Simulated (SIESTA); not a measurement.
Runs of SIESTA 5.4.2 on ZnSnO3. It takes space group R3c (No. 161, trigonal). The conventional cell has a = 5.351 Å, b = 5.351 Å, c = 14.224 Å, α = 90.00°, β = 90.00°, γ = 120.00°. Around Sn (site symmetry 3) lie 6 O at 2.07 to 2.13 Å. Zn (site symmetry 3) is surrounded by 3 O at 2.03 Å. O (site symmetry 1) has 1 Zn at 2.03 Å and 2 Sn at 2.07 to 2.13 Å as nearest neighbours. The cell comes from a database or a generator and needn't be the stable form of this composition.

```tsv
task	level	potentials or basis	k mesh	gap on the mesh (eV)	pressure (GPa)	V0 of scaled cells (Å³/atom)	B0 (GPa)	largest force (eV/Å)
band structure	LDA	PseudoDojo 0.4 standard (LDA files), DZP (energy shift 0.003 Ry; two zetas on semicore shells)	6 × 6 × 6	1.02	-9.2	-	-	0.28
band structure	PBEsol	PseudoDojo 0.4 standard (PBEsol files), DZP (energy shift 0.003 Ry; two zetas on semicore shells)	6 × 6 × 6	1.01	-3.4	-	-	0.28
equation of state	PBE	PseudoDojo 0.4 standard (PBE files), DZP (energy shift 0.003 Ry; two zetas on semicore shells)	6 × 6 × 6	-	-	(b)	(c)	-
band structure	PBE	PseudoDojo 0.4 standard (PBE files), DZP (energy shift 0.003 Ry; two zetas on semicore shells)	6 × 6 × 6	1.08	3.0	-	-	0.27
equation of state	LDA	PseudoDojo 0.4 standard (LDA files), DZP (energy shift 0.003 Ry; two zetas on semicore shells)	4 × 4 × 4	-	-	(a)	203	-
single point	PBE	PseudoDojo 0.4 standard (PBE files), DZP (energy shift 0.003 Ry; two zetas on semicore shells)	6 × 6 × 6	1.08	3.0	-	-	0.27
```

Alike in all rows: no spin polarisation; cell as given; smearing fermi-dirac 0.05 eV; grid cutoff 800 Ry; energy shift 0.003 Ry.

**Question.** Fill in the values left out.

**Answer.** (a) 11.17; (b) 11.95; (c) 166.

Caveats: short orbitals over semicore shells can move pressures by several GPa; the valence orbitals were made in a potential fitted to the semicore shell under them, which widens gaps by tenths of an eV or more; the basis of atomic orbitals isn't converged, which shifts pressures, moduli and gaps; spin-orbit coupling is left out, which moves the levels of the heavy elements (some runs); the cell was scaled at fixed shape and fractional positions, which overstates the stiffness of a crystal with free parameters, most of all of layers and chains (some runs).

A k mesh can miss the band edges, and the runs leave out spin-orbit coupling on Sn.

Wall-clock times with 10 atoms in the input: PBE single point, 3.2 min; PBEsol band structure, 12 min; LDA band structure, 13 min; PBE band structure, 14 min; PBE equation of state, 20 min; LDA equation of state, 60 min. They ran on one thread of Intel Xeon 6975P-C (Granite Rapids) or Intel Xeon at 2.5 GHz (Skylake/Cascade Lake). Each time covers all that its run computed. The hosts were shared, so the times are rough.
